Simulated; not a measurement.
# What a change of settings does to a run on HgPt

The cell is the one relaxed in the Materials Project (mp-623), not relaxed further here; entries there can be hypothetical.

First run: DFT, r2SCAN, all-electron LAPW, scalar-relativistic.

Command: `dft run input.yaml --threads 1 --pin off --max-ram 2048MiB --backend cpu --events-out ev --progress --plain --runs-dir out` The run took 2.3 min on 1 thread of Arm Neoverse N1 (shared host), peak memory 0.81 GiB.

```yaml
crystal:
  lattice:
    - [3.023661, 0.0, 0.0]
    - [0.0, 3.023661, 0.0]
    - [0.0, 0.0, 3.98766]
  atoms:
    - { symbol: Hg, position: [0.0, 0.0, 0.0] }
    - { symbol: Pt, position: [0.5, 0.5, 0.5] }
kpoints:
  mp_grid: { grid: [12, 12, 9] }
  band_path:
    path:
      - [0.0, 0.0, 0.0]
      - [0.0, 0.5, 0.0]
      - [0.5, 0.5, 0.0]
      - [0.0, 0.0, 0.0]
      - [0.0, 0.0, 0.5]
      - [0.0, 0.5, 0.5]
      - [0.5, 0.5, 0.5]
      - [0.0, 0.0, 0.5]
      - [0.0, 0.5, 0.0]
    npoints: 5
scf:
  occupations: { method: fermi_dirac, width: 0.05 }
hamiltonian:
  xc: r2scan
  pseudopotentials: { kind: all_electron, lapw: { basis_error: 0.001 } }
output:
  forces: true
  stress: true
  eigenvalues: true
```

Result: converged; pressure -5.25 GPa; no gap on the k mesh; 9 SCF iterations.

Spin–orbit coupling is left out, though it moves levels of the heavy atoms by tenths of an eV or more.

The input is then changed:

```diff
@@ -8,5 +8,5 @@
     - { symbol: Pt, position: [0.5, 0.5, 0.5] }
 kpoints:
-  mp_grid: { grid: [12, 12, 9] }
+  mp_grid: { grid: [12, 12, 9], shift: [0.5, 0.5, 0.5] }
   band_path:
     path:
```

Q: Predict the outcome of the changed run.

A: It converged; energy at zero smearing +0.7 meV/atom from the first run; pressure -5.12 GPa; no gap on the k mesh; 9 SCF iterations.
